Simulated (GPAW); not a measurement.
# TaF3 in GPAW: the effect of target pressure

Crystal: TaF3.

```xyz
4
Lattice="3.9012 0.0000 0.0000 0.0000 3.9012 0.0000 0.0000 0.0000 3.9012" Properties=species:S:1:pos:R:3 pbc="T T T"
Ta    0.0000    0.0000    0.0000
F     0.0000    0.0000    1.9506
F     0.0000    1.9506    0.0000
F     1.9506    0.0000    0.0000
```

Alike in all runs:

| Property | Result |
| --- | --- |
| Program | GPAW 26.7.0 |
| Task | relaxation of cell and atoms |
| Functional | PBEsol |
| Potentials or basis | PAW data sets generated in the run's folder for this functional |
| Cutoff | 800 eV |
| Basis | pw |
| k mesh | 7 × 7 × 7 |
| Occupations | fermi-dirac, width 0.05 eV |
| Spin | no spin polarisation |

Each run relaxes the cell or the atoms first.

| target pressure | target pressure | relaxed volume (Å³/atom) |
| --- | --- | --- |
| 0 GPa | - | 16.77 |
| 2 GPa | 2 GPa | 16.48 |
| 5 GPa | 5 GPa | 16.13 |
| 10 GPa | 10 GPa | ? |
| 20 GPa | 20 GPa | 14.79 |
| 30 GPa | 30 GPa | 14.14 |

Question: What does the run with target pressure 10 GPa give?

Answer: Relaxed volume 15.62 Å³/atom.

Worked out: In Murnaghan's law V^(-B') rises as a straight line in P. The other rows fit best with B' = 4.2, V0 = 16.76 Å³/atom and B0 = 121 GPa, which gives 15.61 Å³/atom at 10 GPa, against the run's 15.62.

Caveats: the real-space grid changes only in steps as the cell moves.

Run times: 6 timed runs behind this (PBEsol cell relaxation; inputs of 4 atoms) took 99 s to 2.9 min of wall time each (median 2.3 min), on one thread of Arm Neoverse V1. The hosts were shared with other jobs, which can slow a run.
